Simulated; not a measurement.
**All-electron card of SrCu₂O₃**

```yaml
crystal:
  lattice:
    - [1.96565, -5.78145, 0.00000]
    - [1.96565, 5.78145, 0.00000]
    - [0.00000, 0.00000, 3.49260]
  atoms:
    - { symbol: Sr, position: [0.00000, 0.00000, 0.50000] }
    - { symbol: Cu, position: [0.66580, 0.33420, 0.00000] }
    - { symbol: Cu, position: [0.33420, 0.66580, 0.00000] }
    - { symbol: O, position: [0.50000, 0.50000, 0.00000] }
    - { symbol: O, position: [0.83010, 0.16990, 0.00000] }
    - { symbol: O, position: [0.16990, 0.83010, 0.00000] }
```

Atom numbers follow the list: Sr1, Cu2, Cu3, O4, O5, O6.

The cell is COD entry 4124613, as deposited and not checked against the literature; nothing was relaxed.

Levels of theory: DFT, PBE, all-electron LAPW, scalar-relativistic; DFT, PBE, PAW with the program's default frozen-core files, scalar-relativistic.

For LAPW: a Γ-centred 8×8×8 k mesh, Fermi–Dirac smearing of 0.05 eV, basis error target 0.5 meV/atom, no spin polarisation. PAW takes a cutoff of 420 eV at this cell. The runs share mesh, smearing and spin set-up. Values come from LAPW unless marked.

* Pressure at this cell: 30.4 kbar
* Volume per atom: 13.23 Å³

Task: Give the computed value. Löwdin charges (with 0.51 e of the cell spilling out of the atomic basis, so their sizes and signs hang on that basis).

Result: Sr1 1.67, Cu2 1.01, O4 -1.14, O5 -1.02 e.

Task: Predict this quantity. Band gap.

Result: none: bands cross the Fermi level, a metal.

Task: Largest force: what does the calculation give?

Result: 0.140 eV/Å on Cu2.

Task: Give the computed value. Density of states at the Fermi level (0.2 eV bin).

Result: 1.80 states/eV per cell.

Task: Stress xx, yy, zz (compression positive): what does the calculation give?

Result: 4.06, 2.31, 2.74 GPa.

Task: Give the computed value. Bader charges (from the PAW run).

Result: Sr1 +1.56, Cu2 +0.94, O4 -1.24, O5 -1.10 e.

Timing: of two timed runs behind this (inputs of 6 atoms), the shorter needed 33 s of wall time and the longer 2.1 min, on 2 threads (processor not recorded). The program was a development build.
